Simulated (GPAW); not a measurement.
# In2Te3 (Imm2) in GPAW: equation of state with LDA

Aim: the equation of state of In2Te3 with LDA.

Everything below comes from runs of GPAW 26.7.0. Logs are shortened: lines on timing, memory, paths and dates and some standing lists are left out, and cuts for length are marked. The log counts tension as positive stress, the text compression.

## 1. The structure

The structure is orthorhombic, space group Imm2 (No. 44). Conventional cell: a = 4.474 Å, b = 13.414 Å, c = 6.449 Å, α = 90.00°, β = 90.00°, γ = 90.00°. Around Te (site symmetry m) lie 3 In at 2.86 to 2.89 Å. Around Te (site symmetry mm2) lie 2 In at 2.76 Å. Around In (site symmetry m) lie 4 Te at 2.76 to 2.89 Å.

The cell is a database's computed one.

## 2. Equation of state, LDA

The input, run.py:

```python
from ase import Atoms
from ase.eos import EquationOfState
from ase.io import Trajectory
from ase.units import GPa
from ase.parallel import parprint
from gpaw import GPAW, PW

atoms = Atoms(['Te', 'Te', 'Te', 'In', 'In'],
              cell=[[-2.2370915, 6.706784095, 3.2243583125],
                    [2.2370915, -6.706784095, 3.2243583125],
                    [2.2370915, 6.706784095, -3.2243583125]],
              scaled_positions=[[0.370984, 0.0234335, 0.3475505],
                                [0.9731835, 0.9731835, 0.0],
                                [0.675883, 0.0234335, 0.6524495],
                                [0.078747, 0.240054, 0.838693],
                                [0.401361, 0.240054, 0.161307]],
              pbc=True)

traj = Trajectory('eos.traj', 'w')
volumes, energies = [], []
for x in [0.94, 0.96, 0.98, 1.0, 1.02, 1.04, 1.06]:
    a = atoms.copy()
    a.set_cell(atoms.cell * x**(1 / 3), scale_atoms=True)
    calc = GPAW(mode=PW(600),
                xc='LDA',
                kpts={'size': (5, 5, 5), 'gamma': True},
                occupations={'name': 'fermi-dirac', 'width': 0.05},
                nbands=37,
                convergence={'density': 1e-05, 'energy': 1e-05},
                maxiter=150,
                txt=f'eos-{x:.2f}.txt')
    a.calc = calc
    energies.append(a.get_potential_energy(force_consistent=True))
    volumes.append(a.get_volume())
    p = -a.get_stress()[:3].mean() / GPa
    calc.write(f'eos-{x:.2f}.gpw')
    traj.write(a)
    parprint(f'{x:.2f} {volumes[-1]:10.4f} A^3 {energies[-1]:14.6f} eV {p:9.3f} GPa', flush=True)

v0, e0, B = EquationOfState(volumes, energies, eos='birchmurnaghan').fit()
parprint(f'V0 = {v0:.4f} A^3, E0 = {e0:.6f} eV, B0 = {B / GPa:.2f} GPa')
```

Potentials or basis: the program's PAW data sets (release 1.2.1) made for this functional, pw.

Command:

```sh
$ OMP_NUM_THREADS=1 mpirun -n 4 gpaw python run.py
```

The program printed:

```text
__  _  _
 | _ |_)|_||  |
 |__||  | ||/\| - 26.7.0

Input parameters:
  mode=PW(ecut=600.0),
  convergence={'density': 1e-05, 'energy': 1e-05},
  kpts=MonkhorstPack(size=(5, 5, 5), gamma=True),
  maxiter=150,
  nbands=37,
  occupations=Occupations(name='fermi-dirac', width=0.05),
  xc=XC(name='LDA')

Diagonalizing LCAO Hamiltonian
Converting LCAO to pw mode

       Te

             Te

        InTe

               In

Atoms  # Å, Bohr magnetons
|   | symbol |         x |        y |         z |    initial magnetic moments |
|---|--------|-----------|----------|-----------|-----------------------------|
| 0 |     Te |  0.000000 | 4.566725 |  0.148031 | ( 0.0000,  0.0000,  0.0000) |
| 1 |     Te |  0.000000 | 0.000000 |  6.147671 | ( 0.0000,  0.0000,  0.0000) |
| 2 |     Te |  0.000000 | 8.573020 |  0.148031 | ( 0.0000,  0.0000,  0.0000) |
| 3 |     In |  2.191424 | 4.450340 | -1.642098 | ( 0.0000,  0.0000,  0.0000) |
| 4 |     In | -0.000000 | 2.119533 |  1.516439 | ( 0.0000,  0.0000,  0.0000) |

Unit cell  # Å
| periodic |         x |         y |         z |  lengths |     angles |
|----------|-----------|-----------|-----------|----------|------------|
|      yes | -2.191424 |  6.569873 |  3.158537 | 7.611959 | 146.536383 |
|      yes |  2.191424 | -6.569873 |  3.158537 | 7.611959 |  60.667365 |
|      yes |  2.191424 |  6.569873 | -3.158537 | 7.611959 | 130.968420 |

Number of symmetries: 4
Symmetry operations  # r_c * U_cc + t_c -> r_c
|   | kind |            matrix            |
|---|------|------------------------------|
| 0 |  σ   |  1, 1, 1,  0, 0,-1,  0,-1, 0 |
| 1 |  E   |  1, 0, 0,  0, 1, 0,  0, 0, 1 |
| 2 |  C2  |  0, 1, 0,  1, 0, 0, -1,-1,-1 |
| 3 |  σ   |  0, 0,-1,  1, 1, 1, -1, 0, 0 |

BZ-sampling:
  Number of BZ points: 125
  Number of IBZ points: 27

  Monkhorst-Pack size: [5, 5, 5]
  Monkhorst-Pack shift: [0, 0, 0]

K-points  # in reciprocal-cell coordinates
|     |                                coordinates |     weight |
|-----|--------------------------------------------|------------|
|   0 | (  0.00000000,   0.00000000,   0.00000000) | 0.00800000 |
|   1 | (  0.20000000,  -0.20000000,  -0.20000000) | 0.01600000 |
|   2 | (  0.20000000,  -0.20000000,   0.00000000) | 0.03200000 |
|   3 | (  0.20000000,  -0.20000000,   0.20000000) | 0.01600000 |
|   4 | (  0.20000000,   0.00000000,  -0.20000000) | 0.03200000 |
|   5 | (  0.20000000,   0.00000000,   0.00000000) | 0.03200000 |
|   6 | (  0.20000000,   0.20000000,  -0.20000000) | 0.01600000 |
|   7 | (  0.40000000,  -0.40000000,  -0.40000000) | 0.01600000 |
|   8 | (  0.40000000,  -0.40000000,  -0.20000000) | 0.03200000 |
|   9 | (  0.40000000,  -0.40000000,   0.00000000) | 0.03200000 |
| ... |                                            |            |
|  26 | (  0.40000000,   0.40000000,   0.40000000) | 0.06400000 |

Plane wave coefficients: 6094
Cutoff: 600.0 eV

Spin-components: 1 (collinear spins)
Bands:           37
Projectors:      27
Spin-degeneracy: 2
Datatype:        complex128

Parallelization:
  kpt:    4
  domain: 1
  band:   1

Density:
  Valence electrons: 44.0
  Components: 1
  Grid points: [45 45 45]
  Charge: 0.0  # |e|

Potential:
  Grid points: [45 45 45]

species:
  Te:
    name:    Tellurium
    Z:       52.0
    valence: 6
    core:    46
    charge:  0.0  # [|e|]
    compensation charges:
      type: gauss
      rc: 0.36  # [Å]
      lmax: 2
    cutoffs:
      filter: 2.09  # [Å]
      core: 3.17  # [Å]
    projectors
    | kind |    occ | energy [eV] | rcut [Å] |
    |------|--------|-------------|----------|
    |   5s |  2.000 |     -15.337 |    1.180 |
    |   5p |  4.000 |      -6.113 |    1.196 |
    |    s |        |      11.875 |    1.180 |
    |    p |        |      21.098 |    1.196 |
    |    d |        |       0.000 |    1.238 |

    Using partial waves for Te as LCAO basis

  In:
    name:    Indium
    Z:       49.0
    valence: 13
    core:    36
    charge:  0.0  # [|e|]
    compensation charges:
      type: gauss
      rc: 0.36  # [Å]
      lmax: 2
    cutoffs:
      filter: 2.09  # [Å]
      core: 2.48  # [Å]
    projectors
    | kind |    occ | energy [eV] | rcut [Å] |
    |------|--------|-------------|----------|
    |   5s |  2.000 |      -8.474 |    1.185 |
    |   5p |  1.000 |      -2.700 |    1.244 |
    |   4d | 10.000 |     -18.723 |    1.148 |
    |    s |        |      18.738 |    1.185 |
    |    p |        |      24.512 |    1.244 |
    |    d |        |       8.489 |    1.148 |

    Using partial waves for In as LCAO basis

Reference energy: -873581.069273  # eV

eigensolver:
  PPCG
  Converge bands: occupied
  niter=2

density mixing:
  MSR1-Mixer
  Pratt-step length: 0.05
  Maximum mixing coefficient: 0.75
  Old densities: 10
  SVD Regularization: 0.005
  Good broyden scale: 1.0
  Trust region scale: 1.0
  Backstep threshold: 4.0
  History deletion threshold: 6.0
  Fourier metric: weight=20.0, sigma=0.015

occupation numbers:
  Fermi-Dirac:
    width: 0.0500  # eV

poisson solver:
  ecut: 4800.0  # eV

xc functional:
  name: None

convergence criteria:
- Maximum integral of absolute [dens]ity change: 1e-05 electrons / valence electron
- Maximum [total energy] change in last 3 cyles: 1e-05 eV / valence electron
- Maximum integral of absolute [eigenst]ate change: 4e-08 eV^2 / valence electron
maximum number of iterations: 150

SCF iterations
|iter     | |      energy | eigst |  dens |
|---------|-|-------------|-------|-------|
|iter:   1| |  -20.048910 | +0.13 |       |
|iter:   2| |  -20.034520 | -1.78 | -1.25 |
|iter:   3| |  -19.731798 | -2.08 | -1.28 |
|iter:   4| |  -19.700569 | -3.24 | -1.73 |
|iter:   5| |  -19.699948 | -4.35 | -2.33 |
|iter:   6| |  -19.699882 | -4.89 | -2.82 |
|iter:   7| |  -19.699854c| -5.97 | -3.28 |
|iter:   8| |  -19.699861c| -6.91 | -3.78 |
|iter:   9| |  -19.699860c| -7.80c| -4.34 |
|iter:  10| |  -19.699860c| -7.90c| -4.86 |
|iter:  11| |  -19.699860c| -8.55c| -5.41c|

Converged in 11 steps
Energy contributions relative to reference atoms: (reference = -873581.069273)

Energy contributions:
  Kinetic:          46.472101
  Coulomb:         -45.047475
  Zero:              0.647719
  External:          0.000000
  Xc:              -21.771120
  Entropy:          -0.002170
  Spinorbit:         0.000000
  ----------------------------
  Free energy:     -19.700945
  Extrapolated:    -19.699860

dipole moment: (-24.704954, 17.677199, 2.232218)  # |e|*Ang

Fermi level: 4.236
Eigenvalues  # (at kpt = [0.000, 0.000, 0.000])
| band index |      eig [eV] | occ [0-2] |
|------------|---------------|-----------|
|          0 |       -10.810 |     2.000 |
|        ... |               |           |
|         15 |         0.138 |     2.000 |
|         16 |         0.614 |     2.000 |
|         17 |         1.724 |     2.000 |
|         18 |         2.308 |     2.000 |
|         19 |         3.401 |     2.000 |
|         20 |         3.405 |     2.000 |
|         21 |         4.076 |     1.921 |
|         22 |         4.228 |     1.071 |
|         23 |         5.782 |     0.000 |
|         24 |         6.818 |     0.000 |
|         25 |         7.559 |     0.000 |
|         26 |         7.630 |     0.000 |
|         27 |         7.784 |     0.000 |
|         28 |         9.011 |     0.000 |
|         29 |         9.220 |     0.000 |
|         30 |        10.116 |     0.000 |
|        ... |               |           |
|         36 |        12.251 |     0.000 |

No gap
No difference between direct/indirect transitions

Stress tensor  # eV/Ang^3
|        x |         y |         z |
|----------|-----------|-----------|
| 0.008076 |  0.000000 |  0.000000 |
| 0.000000 |  0.007050 | -0.000000 |
| 0.000000 | -0.000000 |  0.007671 |

# Writing to eos-0.94.gpw (mode='')
```

Wall time 3.1 min (4 MPI ranks of Intel Xeon 6975P-C (Granite Rapids), shared host); peak memory 0.68 GiB.

Results:

```
Equilibrium volume                        : 35.33 Å³/atom (rough: see the caveat)
Bulk modulus at fixed shape and positions : 43 GPa (rough)
```

Energy against volume, from the lowest point:
```
volume (Å³/atom)  energy (meV/atom)
          36.380               0.00
          37.154               7.60
          37.928              18.60
          38.702              32.60
          39.476              49.24
          40.250              68.19
          41.024              89.17
```

Caveat: the minimum lies near or beyond the end of the volumes run; the cell was scaled at fixed shape and fractional positions, which overstates the stiffness of a crystal with free parameters, most of all of layers and chains; the program warned that so skewed a cell can give wrong results. Spin-orbit coupling is left out, which matters for the levels of Te.
